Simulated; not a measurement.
**Relaxed lattice of Ti3AlC against the dispersion correction**

Method: plane-wave DFT with PAW (420 eV, 500 eV for r²SCAN). Each run relaxes cell and atoms to zero pressure from this start:

```yaml
crystal:
  lattice:
    - [4.16994, 0.00000, 0.00000]
    - [0.00000, 4.16994, 0.00000]
    - [0.00000, 0.00000, 4.16994]
  atoms:
    - { symbol: Ti, position: [0.50000, 0.50000, 0.00000] }
    - { symbol: Ti, position: [0.50000, 0.00000, 0.50000] }
    - { symbol: Ti, position: [0.00000, 0.50000, 0.50000] }
    - { symbol: Al, position: [0.00000, 0.00000, 0.00000] }
    - { symbol: C, position: [0.50000, 0.50000, 0.50000] }
```

```
Γ-centred k-mesh : 8×8×8
occupation rule  : Gaussian smearing, 0.1 eV
spin treatment   : unpolarised
```

Lengths are those of the conventional cell, space group Pm-3m.

| dispersion correction | a (Å) | volume (Å³/atom) | gap on mesh (eV) |
| --- | --- | --- | --- |
| PBE, none | 4.179 | 14.60 | metal |
| PBE, D3(BJ) | 4.131 | 14.10 | metal |
| PBE, D3(BJ)+ATM | 4.139 | 14.18 | metal |
| PBE, D4 | 4.153 | 14.32 | metal |
| r2SCAN, none | 4.167 | 14.47 | metal |
| r2SCAN, rVV10 | 4.160 | 14.40 | metal |

Cost: 6 runs of about 3.6 core-minutes in all, on Intel Xeon Processor @ 2.70GHz (shared hosts).